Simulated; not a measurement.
**ZrO2: equation of state**

One table from this session's results is given with a row withheld; the runs are named, their logs left out.

Method: DFT PBEsol, scalar-relativistic.

## The system as given

The structure is tetragonal, space group P4_2/nmc (No. 137). The conventional cell has a = 3.596 Å, b = 3.596 Å, c = 5.177 Å, α = 90.00°, β = 90.00°, γ = 90.00°. Zr (site symmetry -4m2) is surrounded by 8 O at 2.08 to 2.37 Å. O (site symmetry 2mm) is surrounded by 4 Zr at 2.08 to 2.37 Å.

As a file:

```cif
data_structure
_symmetry_space_group_name_H-M 'P 1'
_symmetry_Int_Tables_number 1
_cell_length_a 3.5961
_cell_length_b 3.5961
_cell_length_c 5.1770
_cell_angle_alpha 90.000
_cell_angle_beta 90.000
_cell_angle_gamma 90.000
_cell_volume 66.95
loop_
_atom_site_label
_atom_site_type_symbol
_atom_site_fract_x
_atom_site_fract_y
_atom_site_fract_z
_atom_site_occupancy
Zr1 Zr 0.00000 0.00000 0.00000 1
Zr2 Zr 0.50000 0.50000 0.50000 1
O1 O 0.00000 0.50000 0.20300 1
O2 O 0.00000 0.50000 0.70300 1
O3 O 0.50000 0.00000 0.29700 1
O4 O 0.50000 0.00000 0.79700 1
```

Atoms are numbered in the order of the input: Zr1, Zr2, O3, O4, O5, O6.

The first run:

Contents of input.yaml:

```yaml
crystal:
  lattice:
    - [3.5474980962, 0.0, 0.0]
    - [0.0, 3.5474980962, 0.0]
    - [0.0, 0.0, 5.1070319635]
  atoms:
    - { symbol: Zr, position: [0.0, 0.0, 0.0] }
    - { symbol: Zr, position: [0.5, 0.5, 0.5] }
    - { symbol: O, position: [0.0, 0.5, 0.203] }
    - { symbol: O, position: [0.0, 0.5, 0.703] }
    - { symbol: O, position: [0.5, 0.0, 0.297] }
    - { symbol: O, position: [0.5, 0.0, 0.797] }
kpoints:
  mp_grid: { grid: [6, 6, 4] }
  band_path:
    path:
      - [0.0, 0.0, 0.0]
      - [0.0, 0.5, 0.0]
      - [0.5, 0.5, 0.0]
      - [0.0, 0.0, 0.0]
      - [0.0, 0.0, 0.5]
      - [0.0, 0.5, 0.5]
      - [0.5, 0.5, 0.5]
      - [0.0, 0.0, 0.5]
      - [0.0, 0.5, 0.0]
    npoints: 5
scf:
  occupations: { method: fermi_dirac, width: 0.01 }
hamiltonian:
  xc: pbesol
  pseudopotentials: { kind: all_electron, lapw: { basis_error: 0.0005 } }
output:
  forces: true
  stress: true
  eigenvalues: true
```

On the command line:

```console
dft run input.yaml --threads 2 --pin off --max-ram 8192MiB --backend cpu --events-out ev --progress --plain --runs-dir out
```

Among the steps run: Volume × 0.96, LAPW; Volume × 0.96, PAW; Volume × 0.96, crystal datasets; Volume × 0.99, LAPW; Volume × 0.99, PAW; Volume × 0.99, crystal datasets; Volume × 1.02, LAPW; Volume × 1.02, PAW; Volume × 1.02, crystal datasets; Volume × 1.06, LAPW; Volume × 1.06, PAW; Volume × 1.06, crystal datasets.

One of the session's tables, all rows but one given; the rest of the session is left out.

```
          method  volume (Å³/atom)  gap on the k mesh (eV)  largest force (eV/Å)
            LAPW            10.712                    4.07                 0.140
            LAPW            11.047                    3.99                 0.013
            LAPW            11.381                    3.90                 0.150
            LAPW            11.828                    3.77                 0.312
             PAW            10.712                    4.07                 0.145
             PAW            11.047                    3.99                 0.009
             PAW            11.381                       ?                     ?
             PAW            11.828                    3.77                 0.310
crystal datasets            10.712                    4.07                 0.141
crystal datasets            11.047                    3.99                 0.012
crystal datasets            11.381                    3.90                 0.150
crystal datasets            11.828                    3.77                 0.312
```

Q: Estimate the row for PAW, 11.381 from the others.

The run gave: gap on the k mesh (eV): 3.90; largest force (eV/Å): 0.147.

Caveats from the session: Warnings in the runs' records: gradients without spin orbit, crystal datasets made.

Timing: 12 timed runs behind this (inputs of 6 atoms) took 2.9 to 48 s of wall time each (median 8.8 s), on 2 threads of Arm Neoverse V1. The hosts were shared, and the program was a development build.
